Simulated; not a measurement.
# BAs at fixed geometry

The system is BAs, a database entry, slightly rescaled. Wanted, at the geometry given: gap or metal, charges, bonding, and the stress on the cell.

Program: an electronic-structure code. Level of theory: DFT, PBE, no spin polarisation, plane waves, PAW. These are calculated values, not measurements.

**Measured values to compare with.**

From “Basic Physical Properties of Cubic Boron Arsenide”, 2019, arxiv:1911.11281, for a bulk crystal of BAs at 300 K: band gap 1.82 eV (indirect).

The runs below are set against these values where they give the same quantity.

### Step 1. Geometry

The structure is cubic, space group F-43m (No. 216). Conventional cell: a = 4.807 Å, b = 4.807 Å, c = 4.807 Å, α = 90.00°, β = 90.00°, γ = 90.00°. B (site symmetry -43m) has 4 As at 2.08 Å as nearest neighbours. Around As (site symmetry -43m) lie 4 B at 2.08 Å.

As a file:

```cif
data_structure
_symmetry_space_group_name_H-M 'P 1'
_symmetry_Int_Tables_number 1
_cell_length_a 3.3990
_cell_length_b 3.3990
_cell_length_c 3.3990
_cell_angle_alpha 60.000
_cell_angle_beta 60.000
_cell_angle_gamma 60.000
_cell_volume 27.77
loop_
_atom_site_label
_atom_site_type_symbol
_atom_site_fract_x
_atom_site_fract_y
_atom_site_fract_z
_atom_site_occupancy
B1 B 0.00000 0.00000 0.00000 1
As1 As 0.25000 0.25000 0.25000 1
```

Its first density is an earlier solution for the same cell, read from a checkpoint.

### Step 2. The run

The input, input.yaml:

```yaml
crystal:
  lattice:
    - [0.0, 2.40348685, 2.40348685]
    - [2.40348685, 0.0, 2.40348685]
    - [2.40348685, 2.40348685, 0.0]
  atoms:
    - { symbol: B, position: [0.0, 0.0, 0.0] }
    - { symbol: As, position: [0.25, 0.25, 0.25] }
  symmetry: { tolerance: 0.0003 }
kpoints:
  mp_grid: { grid: [9, 9, 9], shift: [0, 0, 0] }
  band_path:
    path:
      - [0.0, 0.0, 0.0]
      - [-0.5, -0.5, 0.0]
      - [-0.375, -0.375, 0.25]
      - [-0.375, 0.0, 0.375]
      - [0.0, 0.0, 0.0]
      - [0.0, 0.0, 0.5]
      - [-0.5, -0.25, 0.25]
      - [-0.5, -0.5, 0.0]
    npoints: 8
magnetization:
  spin_polarized: false
scf:
  occupations: { method: fermi_dirac, width: 0.0741 }
  lower_state_search: "off"
  max_iter: 200
hamiltonian:
  pseudopotentials: { kind: paw }
  xc: pbe
basis:
  ecutwfc: 420
  fft_grid_basis: typed
output:
  forces: true
  stress: true
  eigenvalues: true
  bader: true
  populations: true
  elf: true
  write_potential: true
  volumetric_format: npy
  dos:
    e_range: [-12, 8]
    de: 0.05
    projected: { site_lists: { As: [As], B: [B] } }
  write_density: true
checkpoint:
  read: saved_state
```

Command:

```console
> dft run input.yaml --threads 1 --pin off --max-ram 2560MiB --backend cpu --events-out ev --progress --plain --runs-dir out
```

What it wrote:

```text
Warning: checkpoint.read: basis.xc_grid differs: saved 1, current 2 (points along each axis for each point of the dense box; where the key is left out runs that use forces, runs that use the stress, dielectric runs by a finite field, finite-displacement phonons, runs of phonons.displacement_patterns under a GGA or a meta-GGA, phonons by method: dfpt, dielectric runs by the response, runs on support functions, runs on PAW files under a meta-GGA or a hybrid on one, runs at kind: all_electron or under a hybrid on a GGA, runs under a text's formulas of a gradient, and runs on PAW files that evaluate rPW86 or Becke's exchange or LYP's correlation can take a finer level, which can go by the root key accuracy; a number is taken as typed: the saved number, typed, holds this deck to the state's level, where the deck is accepted there); the SCF iterates at this deck's level from the saved density; a trajectory continued from that state goes on on another energy surface; basis.xc_grid: 1, typed and accepted, keeps it on the saved one
Warning: RAYON_NUM_THREADS=1 ignored (pool sized by the plan → 1); use --threads N
Engine: dft, aarch64-unknown-linux-gnu
Pseudopotentials: kind: paw
Pseudopotential: B, paw, valence charge 3, recommended cutoff 420 eV (normal), B.paw
Pseudopotential: As, paw, valence charge 15, recommended cutoff 420 eV (normal), As.paw
Functional definition: PBE
  parameter kappa = 0.804
  parameter beta = 0.06672455060314922
  exchange = pbe_x(kappa = kappa, mu = beta*pi^2/3)
  correlation = pbe_c(beta = beta)
Crystal: 2 atoms, lattice volume = 27.769 Å³
Basis set: ecut = 420 eV, 537 PW (Γ), exchange–correlation on 48×48×48 points (8 copies of the dense FFT grid, shifted against one another)
Bands: 13, of which v1, the nominal top of the filled ones, is band 9 counted from 1 (8 counted from 0)
Symmetry: 24 space group operations
Space group: F-43m (ITA 216), of the structure as read, at distance tolerance 9.1e-4 Å
k-points: 35 of 729 (time reversal used)
Non-local potential: B, projectors of the file, l = 0: 2, l = 1: 2, l = 2: 1
Non-local potential: As, projectors of the file, l = 0: 2, l = 1: 2, l = 2: 3, l = 3: 1
PAW form: soft (Blöchl's): semilocal exchange-correlation on the pseudo side does not see the compensation charge
PAW one-centre angular grid: B, 110 points (default); XC on 64 Gauss nodes
PAW one-centre angular grid: As, 590 points (default); XC on 64 Gauss nodes
Initial density: read from a saved state, or passed on in memory by an earlier SCF of this step, an earlier step, the calling program or the single point that the run made first
Initial wavefunctions: pseudopotential atomic-orbital guess
Functional: x = pbe(κ = 0.804, μ = 0.2195149727645171), c = pbe(β = 0.06672455060314922)
iter 1 solved again at ethr=1.07e-6 eV; its pass at ethr=3.10e-3 eV (dr2=1.93e-4 eV) is discarded
SCF iter   1: F=—  HF=-5012.104260 eV  |F-HF|=—  |Δ(HF+E_count)|=         —  Δρ=8.57e-4  dr2=2.36e-4  ethr=1.07e-6  ⟨swp⟩=1.6  Hψ=3324  notcnv=0
preconditioner: auto → none  [insulator: Δε(μ)=1.255 eV  Ē_g=12.264 eV  σ=0.074 eV  W_gap=1.00  n_scr=8 (ndim 8)  ℏωp=19.9 eV  f_vac=0.002  D(μ)=0.00/eV (n_scr^D=0)  ε∞_Penn≈3.6]
SCF iter   2: F=—  HF=-5012.104321 eV  |F-HF|=—  |Δ(HF+E_count)|=   6.10e-5  Δρ=3.54e-4  dr2=2.86e-5  ethr=1.07e-6  ⟨swp⟩=2.0  Hψ=594  notcnv=0
SCF iter   3: F=—  HF=-5012.104355 eV  |F-HF|=—  |Δ(HF+E_count)|=   3.42e-5  Δρ=1.54e-4  dr2=5.01e-6  ethr=1.59e-7  ⟨swp⟩=2.7  Hψ=730  notcnv=0
SCF iter   4: F=—  HF=-5012.104365 eV  |F-HF|=—  |Δ(HF+E_count)|=   9.76e-6  Δρ=2.91e-5  dr2=1.08e-7  ethr=2.78e-8  ⟨swp⟩=2.0  Hψ=597  notcnv=0
SCF iter   5: F=-5012.104365 eV  HF=-5012.104365 eV  |F-HF|=8.91e-10  |Δ(HF+E_count)|=   4.75e-7  Δρ=1.57e-6  dr2=3.72e-10  ethr=5.56e-10  ⟨swp⟩=8.5  Hψ=2830  notcnv=0
SCF 1 converged in 5 iterations: F = -5012.104365 eV  dr2 = 3.72e-10
NSCF: frozen V_eff on 57 k-points
SCF converged after 5 iterations
Free energy (F): -5012.104365 eV
Harris-Foulkes:  -5012.104365 eV  (|F-HF|=8.91e-10)
Internal energy: -5012.104361 eV  (E = F + TS)
E sigma→0 (E₀):  -5012.104363 eV
Entropy (-TS):   -0.000005 eV (-0.002 meV/atom)
Fermi energy:    11.415924 eV
--- Per-component energies (eV) ---
  E_band       = -214.767546
  E_kinetic    = 151.264790
  E_local      = -1710.358915  (includes V_loc(G=0)·N_el)
  E_nonlocal   = -657.826567
  E_hartree    = 946.243366
  E_xc         = -111.131021
  E_vxc        = -117.266528  (∫ρ·V_xc dr)
  E_paw        = -1915.282026  (= ΣΔE_a)
  E_vpaw       = 226.933229  (= ΣTr[D̂ρ^β])
  E_aug_tail   = 0.000006  (compensation charges beyond the density's cutoff)
  E_ewald      = -1715.013993
  E_smearing   = -0.000005  (= −TS)
  E_closure    = 0.000000  (closes the sum)
  Σ components = -5012.104365   (vs F -5012.104365, Δ=0.00e0)
--- Forces (eV/Å), atoms counted from 1 ---
  atom   1  B      0.00000000    -0.00000000     0.00000000
  atom   2  As    -0.00000000    -0.00000000     0.00000000
  max |Σ_I F_I| component: 4.80e-16 eV/Å
--- Stress (GPa, compression-positive) ---
        0.189289       0.000000      -0.000000
        0.000000       0.189289       0.000000
        0.000000       0.000000       0.189289
  P = ⅓ Tr σ = 0.1893 GPa (1.893 kbar)
--- Band table (eV; the first three rows and the last of 35) ---
  k-point 0: bands = ["-24.9575", "-24.9575", "-24.9575", "-24.9368", "-24.9368", "-4.4049", "10.8288", "10.8288", "10.8288", "14.0864", "14.0864", "14.0864", "15.2654"]
  k-point 1: bands = ["-24.9572", "-24.9567", "-24.9567", "-24.9367", "-24.9367", "-4.2058", "9.1985", "10.4762", "10.4762", "14.1741", "14.5526", "14.5526", "16.3691"]
  k-point 2: bands = ["-24.9563", "-24.9547", "-24.9547", "-24.9364", "-24.9364", "-3.6220", "6.5911", "9.8481", "9.8481", "13.8766", "15.3144", "15.3144", "18.2018"]
  k-point 34: bands = ["-24.9550", "-24.9504", "-24.9435", "-24.9391", "-24.9338", "-0.3551", "2.9678", "5.3357", "6.2123", "15.6850", "16.3679", "17.1378", "19.1564"]
--- Löwdin populations: 2 sites ---
  site symbol       q [e]
     0      B      3.5819
     1     As     14.3804
  spilling = 0.002093 (of n_electrons = 18.000000)
--- Bader charges: 2 sites ---
  site symbol  charge [e]  shift [e]
     0      B      0.1240     0.0143
     1     As     -0.1240     0.0143
  estimated error of the sums over rays = 3.3e-4 e
```

Wall time 21 s (1 thread of an Arm CPU, shared host); peak memory 0.29 GiB.

### Step 3. Forces and stress

All forces vanish by the symmetry of the sites.

Diagonalising the stress gives 0.19, 0.19, 0.19 GPa, so P = 0.19 GPa (positive in compression).

### Step 4. Bands along the path

bands.tsv at the labelled points (eV, zero at the valence-band top on the mesh):

| point | band 7 | band 8 | band 9 | band 10 | band 11 | band 12 |
| --- | --- | --- | --- | --- | --- | --- |
| Γ | 0.00 | 0.00 | 0.00 | 3.26 | 3.26 | 3.26 |
| X | -8.41 | -4.00 | -4.00 | 1.46 | 1.47 | 11.21 |
| U | -8.04 | -5.82 | -3.41 | 2.06 | 5.50 | 9.11 |
| K | -8.04 | -5.82 | -3.41 | 2.06 | 5.50 | 9.11 |
| Γ | 0.00 | 0.00 | 0.00 | 3.26 | 3.26 | 3.26 |
| L | -8.64 | -1.79 | -1.79 | 2.58 | 4.77 | 4.77 |
| W | -7.97 | -5.37 | -5.08 | 5.26 | 5.84 | 6.78 |
| X | -8.41 | -4.00 | -4.00 | 1.46 | 1.47 | 11.21 |

The same bands between the corners:

```
distance (1/Å)  band 9  band 10
          0.00    0.00     3.26
          0.33   -1.13     2.57
          0.65   -2.65     1.67
          0.98   -3.65     1.22
          1.31   -4.00     1.46
          1.42   -3.96     1.50
          1.54   -3.85     1.62
          1.65   -3.66     1.80
          1.77   -3.41     2.06
          1.97   -3.74     3.00
          2.17   -4.17     4.56
          2.37   -3.74     3.00
          2.57   -3.41     2.06
          2.92   -2.35     3.12
          3.26   -1.11     3.90
          3.61   -0.26     3.62
          3.96    0.00     3.26
          4.24   -0.43     3.32
          4.52   -1.13     2.97
          4.80   -1.62     2.68
          5.09   -1.79     2.58
          5.32   -2.11     3.30
          5.55   -3.01     3.94
          5.78   -4.17     4.56
          6.01   -5.08     5.26
          6.18   -4.94     4.25
          6.34   -4.60     2.89
          6.50   -4.19     1.86
          6.67   -4.00     1.46
```

### Step 5. States by energy

Counts of states in windows (eV from the Fermi level; tetrahedra), total and projected:

| from | to | total | As s | As p | B s | B p |
| --- | --- | --- | --- | --- | --- | --- |
| -5.0 | -4.5 | 0.53 | 0.01 | 0.26 | 0.03 | 0.23 |
| -4.5 | -4.0 | 0.60 | 0.01 | 0.29 | 0.02 | 0.27 |
| -4.0 | -3.5 | 0.55 | 0.01 | 0.27 | 0.02 | 0.25 |
| -3.5 | -3.0 | 0.53 | 0.01 | 0.26 | 0.01 | 0.25 |
| -3.0 | -2.5 | 0.49 | 0.00 | 0.24 | 0.01 | 0.24 |
| -2.5 | -2.0 | 0.34 | 0.00 | 0.16 | 0.01 | 0.17 |
| -2.0 | -1.5 | 0.18 | 0.00 | 0.08 | 0.00 | 0.09 |
| -1.5 | -1.0 | 0.10 | 0.00 | 0.04 | 0.00 | 0.05 |
| -1.0 | -0.5 | 0.02 | 0.00 | 0.01 | 0.00 | 0.01 |
| -0.5 | 0.0 | 0.00 | 0.00 | 0.00 | 0.00 | 0.00 |
| 0.0 | 0.5 | 0.00 | 0.00 | 0.00 | 0.00 | 0.00 |
| 0.5 | 1.0 | 0.02 | 0.00 | 0.01 | 0.01 | 0.01 |
| 1.0 | 1.5 | 0.12 | 0.02 | 0.03 | 0.02 | 0.04 |
| 1.5 | 2.0 | 0.25 | 0.03 | 0.06 | 0.04 | 0.09 |

On the mesh the valence top lies at -0.59 eV and the conduction bottom at 0.67 eV on this scale.

### Step 6. Charges

Gathered by element (positive charge: electrons given up): Löwdin charges also hold the electrons that the projection spills.

| element | atoms | Bader charge (e) | Bader volume (Å³) | Löwdin charge (e) |
| --- | --- | --- | --- | --- |
| B | 1 | +0.12 | 9.2 | -0.58 |
| As | 1 | -0.12 | 18.6 | +0.62 |

The Löwdin projection spills 0.2 % of the electrons and depends on the orbitals chosen; where it disagrees with Bader's partition, neither is an observable.

### Step 7. Real-space fields

Maps in the plane spanned by b and c at height 0.000 along a (axes of the input's cell), one cell: b runs left to right (10 points from zero), c bottom to top (10 points), 60° apart. Near the nuclei they are pseudo-fields.

Valence density. Values in e/Å³, 10 rows by 10 columns:
```
0.60 0.60 0.58 0.34 0.20 0.14 0.14 0.20 0.34 0.58
0.60 0.74 0.60 0.34 0.17 0.09 0.07 0.09 0.17 0.34
0.39 0.59 0.59 0.39 0.20 0.09 0.05 0.05 0.09 0.20
0.29 0.50 0.61 0.50 0.29 0.14 0.07 0.05 0.07 0.14
0.27 0.48 0.74 0.74 0.48 0.27 0.14 0.09 0.09 0.14
0.29 0.48 0.92 1.40 0.92 0.48 0.29 0.20 0.17 0.20
0.39 0.50 0.74 1.40 1.40 0.74 0.50 0.39 0.34 0.34
0.60 0.59 0.61 0.74 0.92 0.74 0.61 0.59 0.60 0.58
0.60 0.74 0.59 0.50 0.48 0.48 0.50 0.59 0.74 0.60
0.23 0.60 0.60 0.39 0.29 0.27 0.29 0.39 0.60 0.60
```

ELF. Values, 10 rows by 10 columns:
```
0.12 0.11 0.41 0.55 0.43 0.28 0.28 0.43 0.55 0.41
0.68 0.71 0.68 0.55 0.32 0.13 0.08 0.13 0.32 0.55
0.73 0.86 0.86 0.73 0.43 0.13 0.04 0.04 0.13 0.43
0.58 0.74 0.78 0.74 0.58 0.28 0.08 0.04 0.08 0.28
0.48 0.59 0.63 0.63 0.59 0.48 0.28 0.13 0.13 0.28
0.58 0.59 0.57 0.55 0.57 0.59 0.58 0.43 0.32 0.43
0.73 0.74 0.63 0.55 0.55 0.63 0.74 0.73 0.55 0.55
0.68 0.86 0.78 0.63 0.57 0.63 0.78 0.86 0.68 0.41
0.12 0.71 0.86 0.74 0.59 0.59 0.74 0.86 0.71 0.11
0.00 0.12 0.68 0.73 0.58 0.48 0.58 0.73 0.68 0.12
```

Atoms within 0.2 Å of the plane, in fractions of b and c: B at (0.00, 0.00).

Scans along the contacts give these minima of the density:

| contact | length (Å) | minimum at (fraction) | density (e/Å³) | ELF |
| --- | --- | --- | --- | --- |
| B1–As2 | 2.082 | none clear | – | – |

### Step 8. What came out

```
                                      quantity                value
                                 largest force           0.000 eV/Å
                                      pressure              0.2 GPa
formation energy (elements from separate runs)        -0.03 eV/atom
                           gap (mesh and path)    1.21 eV, indirect
                              least direct gap              3.26 eV
                                 Bader charges  B +0.12, As -0.12 e
```

In words: The levels show a gap of 1.21 eV, with the least direct gap at 3.26 eV; within 0.7 eV of the edges the states project mainly on B p (54 %) and As p (44 %) below and B p (34 %), As p (22 %) and B s (20 %) above. Gaps from semilocal functionals tend to lie below the measured ones. At 0.2 GPa the volume is near equilibrium. B loses most charge (+0.12 e on average) and As gains most (-0.12 e). Set against separate runs on the elements (alpha-rhombohedral (B12), As grey arsenic (A7)), it forms at -0.03 eV per atom, which says nothing yet of rival compounds.

Against the measured gap of BAs, 1.82 eV (indirect; 300 K; “Basic Physical Properties of Cubic Boron Arsenide”, 2019, arxiv:1911.11281), the calculated 1.21 eV is off by -33.2 %. The calculation is for zero temperature, without spin-orbit coupling, at a pressure of 0.2 GPa, and reads a Kohn-Sham gap on the points sampled.
